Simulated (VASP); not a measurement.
# Fe (P-1) in VASP: reference runs, part 3 of 3

VASP 6.6.1.

## Step 5: Equation of state, PBE, collinear spin, ferromagnetic start, 11.69 Å³/atom (volume scaled by 0.96)

File INCAR:

```
SYSTEM = Fe
  PREC = Accurate
  ENCUT = 520
  EDIFF = 1E-7
  ISMEAR = -1
  SIGMA = 0.05
  LREAL = .False.
  LASPH = .True.
  NELM = 150
  ALGO = Normal
  ISIF = 2
  LWAVE = .False.
  LCHARG = .False.
  ISPIN = 2
  MAGMOM = 3 3
  LORBIT = 11
  LMAXMIX = 4
  GGA = PE
  NBANDS = 19
```

File KPOINTS:

```
Automatic mesh
0
Gamma
  12 11 6
  0 0 0
```

File POSCAR:

```
Fe
1.0
    2.3827293096      0.0000000000      0.0000000000
    1.1850208813      2.3267961332      0.0000000000
    0.0071596109     -0.0001587780      4.2153352592
Fe
2
Direct
    0.1369953700      0.2294846600      0.2499991000
    0.8630046300      0.7705153400      0.7500009000
```

On the command line:

```
$ cat potpaw_PBE.64/Fe/POTCAR > POTCAR
$ mpirun -np 1 vasp_std > vasp.out
```

Run time: 3.5 min. Hardware: 1 thread of Intel Xeon Platinum 8559C (Emerald Rapids), shared host; peak memory 0.33 GiB.

Results (log left out):

* Free energy: -16.1614 eV
* Pressure: 2.6 GPa
* Largest force: 0.068 eV/Å
* Band gap on the k mesh: none (metal or under the smearing width)
* Net moment: 4.86 μB per cell
* Site moments: Fe +2.42 μB
* Valence electrons inside the program's atomic spheres: Fe 7.23

## Step 6: Equation of state, PBE, collinear spin, ferromagnetic start, 11.93 Å³/atom (volume scaled by 0.98)

File INCAR:

```
SYSTEM = Fe
PREC = Accurate ; ENCUT = 520
EDIFF = 1E-7 ; ISMEAR = -1
SIGMA = 0.05 ; LREAL = .False.
LASPH = .True. ; NELM = 120
ALGO = Normal ; ISIF = 2
LWAVE = .False. ; LCHARG = .False.
ISPIN = 2 ; MAGMOM = 3 3
LORBIT = 11 ; LMAXMIX = 4
GGA = PE ; NBANDS = 19
```

KPOINTS is that of step 5.

File POSCAR:

```
Fe
1.0
    2.3991624448      0.0000000000      0.0000000000
    1.1931936974      2.3428435102      0.0000000000
    0.0072089890     -0.0001598730      4.2444074556
Fe
2
Direct
    0.1369953700      0.2294846600      0.2499991000
    0.8630046300      0.7705153400      0.7500009000
```

Potentials or basis: VASP PAW PBE potentials, release 64 (Fe).

On the command line:

```
$ cat potpaw_PBE.64/Fe/POTCAR > POTCAR
$ mpirun -np 1 vasp_std > vasp.out
```

It took 5.2 min on 1 thread of Intel Xeon Platinum 8559C (Emerald Rapids), shared host; peak memory 0.33 GiB.

It converged, with:

```
Free energy                                           : -16.1645 eV
Pressure                                              : -0.5 GPa
Largest force                                         : 0.068 eV/Å
Band gap on the k mesh                                : none (metal or under the smearing width)
Net moment                                            : 4.95 μB per cell
Site moments                                          : Fe +2.47 μB
Valence electrons inside the program's atomic spheres : Fe 7.19
```

## Step 7: Equation of state, PBE, collinear spin, ferromagnetic start, 12.42 Å³/atom (volume scaled by 1.02)

File INCAR:

```
SYSTEM = Fe
  PREC = Accurate
  ENCUT = 520
  EDIFF = 1E-7
  ISMEAR = -1
  SIGMA = 0.05
  LREAL = .FALSE.
  LASPH = .TRUE.
  NELM = 100
  ALGO = Normal
  ISIF = 2
  LWAVE = .FALSE.
  LCHARG = .FALSE.
  ISPIN = 2
  MAGMOM = 3 3
  LORBIT = 11
  LMAXMIX = 4
  GGA = PE
  NBANDS = 19
```

File KPOINTS:

```
Automatic mesh
0
G
  12 11 6
  0 0 0
```

File POSCAR:

```
Fe
1.0
    2.4313698107      0.0000000000      0.0000000000
    1.2092116315      2.3742948270      0.0000000000
    0.0073057655     -0.0001620192      4.3013861668
Fe
2
Direct
    0.1369953700      0.2294846600      0.2499991000
    0.8630046300      0.7705153400      0.7500009000
```

On the command line:

```
$ cat potpaw_PBE.64/Fe/POTCAR > POTCAR
$ mpirun -np 1 vasp_std > vasp.out
```

Run time: 4.9 min. Hardware: 1 thread of Intel Xeon Platinum 8559C (Emerald Rapids), shared host; peak memory 0.35 GiB.

The run converged. Its results:

* Free energy: -16.1450 eV
* Pressure: -5.7 GPa
* Largest force: 0.066 eV/Å
* Band gap on the k mesh: none (metal or under the smearing width)
* Net moment: 5.14 μB per cell
* Site moments: Fe +2.57 μB
* Valence electrons inside the program's atomic spheres: Fe 7.11

## Step 8: Equation of state, PBE, collinear spin, ferromagnetic start, 12.66 Å³/atom (volume scaled by 1.04)

File INCAR:

```
SYSTEM = Fe
PREC = Accurate
ENCUT = 520
EDIFF = 1E-7
ISMEAR = -1
SIGMA = 0.05
LREAL = .False.
LASPH = .True.
NELM = 100
ALGO = Normal
ISIF = 2
LWAVE = .False.
LCHARG = .False.
ISPIN = 2
MAGMOM = 3 3
LORBIT = 11
LMAXMIX = 4
GGA = PE
NBANDS = 19
```

File KPOINTS:

```
Automatic mesh
0
Gamma
  12 11 6
  0 0 0
```

File POSCAR:

```
Fe
1.0
    2.4471583688      0.0000000000      0.0000000000
    1.2170638751      2.3897127579      0.0000000000
    0.0073532069     -0.0001630713      4.3293180285
Fe
2
Direct
    0.1369953700      0.2294846600      0.2499991000
    0.8630046300      0.7705153400      0.7500009000
```

On the command line:

```
$ cat potpaw_PBE.64/Fe/POTCAR > POTCAR
$ mpirun -np 1 vasp_std > vasp.out
```

Wall time 4.6 min (1 thread of Intel Xeon Platinum 8559C (Emerald Rapids), shared host); peak memory 0.35 GiB.

Results (log left out):

```yaml
Free_energy: -16.1244 eV
Pressure: -7.9 GPa
Largest_force: 0.062 eV/Å
Band_gap_on_the_k_mesh: none (metal or under the smearing width)
Net_moment: 5.21 μB per cell
Site_moments: Fe +2.61 μB
Valence_electrons_inside_the_program's_atomic_spheres: Fe 7.08
```

## Step 9: Equation of state, PBE, collinear spin, ferromagnetic start, 12.90 Å³/atom (volume scaled by 1.06)

File INCAR:

```
ALGO = Normal ; EDIFF = 1E-7
ENCUT = 520 ; GGA = PE
ISIF = 2 ; ISMEAR = -1
ISPIN = 2 ; LASPH = T
LCHARG = F ; LMAXMIX = 4
LORBIT = 11 ; LREAL = F
LWAVE = F ; MAGMOM = 3 3
NBANDS = 19 ; NELM = 150
PREC = Accurate ; SIGMA = 0.05
```

File KPOINTS:

```
k-points
0
Gamma
  12 11 6
```

File POSCAR:

```
Fe
1.0
    2.4627457850      0.0000000000      0.0000000000
    1.2248160833      2.4049342687      0.0000000000
    0.0074000439     -0.0001641100      4.3568940460
Fe
2
Direct
    0.1369953700      0.2294846600      0.2499991000
    0.8630046300      0.7705153400      0.7500009000
```

Potentials or basis: VASP PAW PBE potentials, release 64 (Fe).

On the command line:

```
$ cat potpaw_PBE.64/Fe/POTCAR > POTCAR
$ mpirun -np 1 vasp_std > vasp.out
```

It took 5.2 min on 1 thread of Intel Xeon Platinum 8559C (Emerald Rapids), shared host; peak memory 0.35 GiB.

The run converged. Its results:

* Free energy: -16.0970 eV
* Pressure: -10.1 GPa
* Largest force: 0.059 eV/Å
* Band gap on the k mesh: none (metal or under the smearing width)
* Net moment: 5.27 μB per cell
* Site moments: Fe +2.64 μB
* Valence electrons inside the program's atomic spheres: Fe 7.05

## Step 10: Equation of state, PBE, collinear spin, ferromagnetic start

Potentials or basis: VASP PAW PBE potentials, release 64 (Fe).

This step only gathers the single runs of the series.

Results:

| Quantity | Value |
| --- | --- |
| Equilibrium volume | 11.89 Å³/atom |
| Bulk modulus at fixed shape and positions | 145 GPa |
| Pressure derivative of the bulk modulus | 4.3 (rough: it moves with the points fitted) |

Energy against volume, from the lowest point:
| volume (Å³/atom) | energy (meV/atom) |
| --- | --- |
| 11.442 | 8.13 |
| 11.685 | 1.56 |
| 11.929 | 0.00 |
| 12.172 | 2.93 |
| 12.415 | 9.72 |
| 12.659 | 20.06 |
| 12.902 | 33.76 |

Caveat: the cell was scaled at fixed shape and fractional positions, which overstates the stiffness of a crystal with free parameters, most of all of layers and chains.

## Step 11: Summary

```tsv
task	cell	gap on the mesh (eV)	pressure (GPa)	moment (μB)	largest force (eV/Å)
single point	as given	none	-3.3	5.04	0.07
single point	atoms moved at random, drawn with an rms of 0.05 Å	none	-3.1	5.06	0.24
equation of state	as given	-	-	-	-
```

Alike in all rows: level PBE; potentials or basis VASP PAW PBE potentials, release 64 (Fe); spin collinear, ferromagnetic start; k mesh 12 × 11 × 6; cutoff (eV) 520; smearing fermi-dirac 0.05 eV.

Caveats: the cell was scaled at fixed shape and fractional positions, which overstates the stiffness of a crystal with free parameters, most of all of layers and chains (some runs).

Absolute energies hang on the potentials; compare differences alone.
